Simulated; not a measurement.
**LiBH₄, one structure, two calculations**

Cell: a computed structure from the Materials Project (it need not be an observed phase), atoms as given.

```
Li B H
1.0
     8.49145    0.00000    0.00000
     0.00000    4.31742    0.00000
     0.00000    0.00000    5.71097
Li B H
4 4 16
Direct
  0.85448 0.75000 0.91974
  0.35448 0.75000 0.58026
  0.14552 0.25000 0.08026
  0.64552 0.25000 0.41974
  0.36306 0.25000 0.34746
  0.86306 0.25000 0.15254
  0.63694 0.75000 0.65254
  0.13694 0.75000 0.84746
  0.28132 0.47927 0.31853
  0.78132 0.02073 0.18147
  0.71868 0.97927 0.68147
  0.21868 0.52073 0.81853
  0.71868 0.52073 0.68147
  0.21868 0.97927 0.81853
  0.28132 0.02073 0.31853
  0.78132 0.47927 0.18147
  0.46875 0.25000 0.20368
  0.96875 0.25000 0.29632
  0.53125 0.75000 0.79632
  0.03125 0.75000 0.70368
  0.41202 0.25000 0.54853
  0.91202 0.25000 0.95147
  0.58798 0.75000 0.45147
  0.08798 0.75000 0.04853
```

Atom numbers follow the list; atoms alike are taken as one site, whose name carries the number of the first.

First run. All values are calculated (DFT, PBE, plane waves and PAW, scalar-relativistic, 420 eV cutoff, Γ-centred 4×7×5 k-points, Fermi–Dirac smearing 0.02 eV), not measured.

```tsv
site	atom	V_zz (10²¹ V/m²)	η
B	5	-0.19	0.01
H9	9	1.74	0.24
H17	17	1.79	0.14
H21	21	1.72	0.03
```

Second run. The same atoms and settings, except that the functional is r2SCAN and the cutoff is 500 eV.

(1) Given the first result, estimate the second.

Results:

(1) 

| site | atom | V_zz | η | change of V_zz |
| --- | --- | --- | --- | --- |
| B | 5 | -0.18 | 0.01 | +0.01 |
| H9 | 9 | 1.73 | 0.24 | -0.01 |
| H17 | 17 | 1.79 | 0.14 | 0.00 |
| H21 | 21 | 1.70 | 0.03 | -0.02 |

No V_zz moves by more than 0.02. In per cent, |V_zz| changes by -1 to 0 on H (all sites that start above 0.5). Sites with |V_zz| of 0.02 or less aren't listed.

The lattice is static: at room temperature BH₄ may turn and average the couplings of its hydrogen.

Run times: of two timed runs behind this (inputs of 24 atoms), the shorter needed 20 s of wall time and the longer 44 s, on one thread of Arm Neoverse V2. Launch command: `dft run input.yaml --threads 1 --pin off --max-ram 2560MiB --backend cpu --events-out ev --progress --plain --runs-dir out`. The hosts were shared, and the program was a development build.
